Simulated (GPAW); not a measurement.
# Mn3GeC in GPAW: convergence with plane-wave cutoff (eV)

Mn3GeC:

```
CELL_PARAMETERS angstrom
3.79336 0.00000 0.00000
0.00000 3.79336 0.00000
0.00000 0.00000 3.79336
ATOMIC_POSITIONS crystal
Ge 0.00000 0.00000 0.00000
Mn 0.50000 0.50000 0.00000
Mn 0.00000 0.50000 0.50000
Mn 0.50000 0.00000 0.50000
C 0.50000 0.50000 0.50000
```

The cell comes from a database or a generator and needn't be the stable form of this composition.

| Quantity | Value |
| --- | --- |
| Program | GPAW 26.7.0 |
| Task | convergence study |
| Functional | PBEsol |
| Potentials or basis | PAW data sets generated in the run's folder for this functional |
| Cutoff | 300 eV |
| Basis | pw |
| k mesh | 4 × 4 × 4 |
| Occupations | fermi-dirac, width 0.05 eV |
| Spin | collinear spin, ferromagnetic start |
| Starting moments | [0.0, 4.0, 4.0, 4.0, 0.0] μB |

These are the settings of the first run; the series varies plane-wave cutoff (eV), with any setting tied to it.

Hardware: 1 thread of Arm Neoverse V1, on a shared host.

**Question.** The values tried are 300, 350, 400, 500, 600, 700, 800, 1000, 1200, loosest first. From which on does the pressure stay within 0.1 GPa of the tightest run that finished?

**Answer.** From 600 on.

| plane-wave cutoff (eV) | energy less the tightest run, at zero smearing (meV/atom) | pressure (GPa) | SCF cycles | CPU time (s) | peak memory (GiB) |
| --- | --- | --- | --- | --- | --- |
| 300 | 177.85 | -15.77 | 14 | 25 | 0.15 |
| 350 | 71.55 | -11.57 | 14 | 35 | 0.16 |
| 400 | not converged | - | - | - | - |
| 500 | 5.87 | -7.43 | 14 | 38 | 0.18 |
| 600 | 4.07 | -7.21 | 14 | 61 | 0.21 |
| 700 | 3.21 | -7.26 | 14 | 66 | 0.22 |
| 800 | 1.93 | -7.29 | 46 | 150 | 0.24 |
| 1000 | 0.00 | -7.25 | 14 | 100 | 0.28 |
| 1200 | not converged | - | - | - | - |

Not settled before the last step: the energy (to 1 meV/atom). The tightest run that finished is the yardstick and may itself not be fully converged.

Caveat, for the tightest run too: the k mesh is coarse (spacing up to 0.41 Å⁻¹), so the values aren't converged; the moment fell far below its start of 4 μB, so a state of higher moment may lie lower in energy.
